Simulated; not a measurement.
Input of a run:

The input input.yaml:

```yaml
crystal:
  lattice:
    - [2.538121, 0.0, 0.0]
    - [0.0, 2.538121, 0.0]
    - [0.0, 0.0, 2.538121]
  atoms:
    - { symbol: Li, position: [0.4893516, 0.54891388, 0.46858795] }
    - { symbol: O, position: [0.0106484, 0.95108612, 0.03141205] }
kpoints:
  mp_grid: { grid: [10, 10, 10] }
scf:
  occupations: { method: fermi_dirac, width: 0.05 }
hamiltonian:
  xc: pbe
  pseudopotentials: { kind: all_electron, lapw: { basis_error: 0.001 } }
output:
  forces: true
  stress: true
  eigenvalues: true
  populations: true
```

Potentials or basis: all-electron LAPW, scalar-relativistic.

Launch:

```bash
$ dft run input.yaml --threads 2 --pin off --max-ram 6144MiB --backend cpu --events-out ev --progress --plain --runs-dir out
```

(1) Predict the Loewdin charges.

(2) Predict the pressure.

Results:

(1) Li +0.75; O -0.69 e.

(2) -1.3 GPa.

Caveat: an odd number of electrons without spin polarisation forces a metal; a magnetic or distorted state may lie lower.

Run time: the PBE single point behind this (2 atoms in its input) needed 18 s of wall time on 2 threads of Arm Neoverse V2, with a peak memory of 0.46 GiB. The host was shared with other jobs. The program was a development build.
